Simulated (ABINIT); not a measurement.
## InRh in ABINIT: the effect of functional

The system is InRh.

```
In Rh
1.0
     3.19600    0.00000    0.00000
     0.00000    3.19600    0.00000
     0.00000    0.00000    3.19600
In Rh
1 1
Direct
  0.50000 0.50000 0.50000
  0.00000 0.00000 0.00000
```

Alike in all runs:

- Program: ABINIT 10.8.3 (patched build)
- Task: band structure
- Potentials or basis: JTH PAW PBE v2.0
- Cutoff: 707 eV
- k mesh: 8 × 8 × 8
- Occupations: fermi-dirac, width 0.05 eV
- Spin: no spin polarisation

**Question.** One run gave: pressure -0.7 GPa. Which functional did it use?
A. SCAN
B. LDA
C. AM05
D. r2SCAN
E. BLYP

**Answer.** A.

```tsv
functional	pressure (GPa)
LDA	-6.2
PBEsol	-1.6
BLYP	14.7
AM05	-2.3
r2SCAN	1.2
SCAN	-0.7
```

Caveats: the PAW data sets were made with another functional, which shifts forces and pressure a little.

Cost: 6 timed runs behind this (inputs of 2 atoms) needed 62 s to 3.6 min of wall time each (median 69 s), on one thread of Arm Neoverse V1. The hosts were shared, so the times are rough.
